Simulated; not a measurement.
# YPt3 under compression and expansion

```xyz
4
Lattice="4.0761 0.0000 0.0000 0.0000 4.0761 0.0000 0.0000 0.0000 4.0761" Properties=species:S:1:pos:R:3 pbc="T T T"
Y     0.0000    0.0000    0.0000
Pt    0.0000    2.0381    2.0381
Pt    2.0381    0.0000    2.0381
Pt    2.0381    2.0381    0.0000
```

The cell is COD entry 1538851, as deposited and not checked against the literature; nothing was relaxed.

Spin polarisation is left out, and whether a magnetic state lies lower isn't shown here.

Spin–orbit coupling is left out, though it moves levels of the heavy atoms by tenths of an eV or more.

All numbers are computed: DFT, PBEsol, all-electron LAPW, scalar-relativistic; DFT, PBEsol, PAW with the program's default frozen-core files, scalar-relativistic.

For LAPW: a Γ-centred 8×8×8 k mesh, Fermi–Dirac smearing of 0.08 eV, basis error target 0.5 meV/atom, no spin polarisation. PAW takes a cutoff of 420 eV at this cell (files made with PBE, cores remade for this functional). The runs share mesh, smearing and spin set-up. Plane-wave (PAW) pressures include the program's estimate of the Pulay term.

The cell above is scaled evenly, with fractional coordinates and shape held.

| V/V(cell) | V (Å³/atom) | P, LAPW (GPa) | P, PAW (GPa) | free energy over the lowest listed, PAW (meV/atom) |
| --- | --- | --- | --- | --- |
| 0.9400 | 15.915 | 11.78 | 11.80 | 30.2 |
| 0.9600 | 16.253 | 6.73 | 6.74 | 10.7 |
| 0.9800 | 16.592 | 2.25 | 2.26 | 1.3 |
| 0.9900 | 16.761 | 0.21 | 0.22 | 0.0 |
| 1.0000 | 16.931 | -1.71 | -1.70 | 0.8 |
| 1.0100 | 17.100 | -3.52 | -3.51 | 3.6 |
| 1.0200 | 17.269 | -5.23 | -5.22 | 8.2 |
| 1.0400 | 17.608 | -8.34 | -8.33 | 22.6 |
| 1.0600 | 17.947 | -11.09 | -11.08 | 43.1 |

Q: What do Birch–Murnaghan fits to the pressures give?

A: LAPW: V0 = 16.78 Å³/atom, B0 = 195 GPa, B0′ = 5.0; PAW: V0 = 16.78 Å³/atom, B0 = 195 GPa, B0′ = 5.0.

PAW's V0 lies 0.00 % from the all-electron value and its B0 0.0 %. Symmetry fixes shape and coordinates here, so this is the relaxed modulus.

Time and hardware: 18 timed runs behind this (inputs of 4 atoms) took 3.4 s to 3.3 min of wall time each (median 43 s), on one thread of Arm Neoverse V1 or Intel Xeon 6975P-C (Granite Rapids). Launch command: `dft run input.yaml --threads 1 --pin off --max-ram 4096MiB --backend cpu --events-out ev --progress --plain --runs-dir out`. The hosts were shared, so the times are rough. The program was a development build.
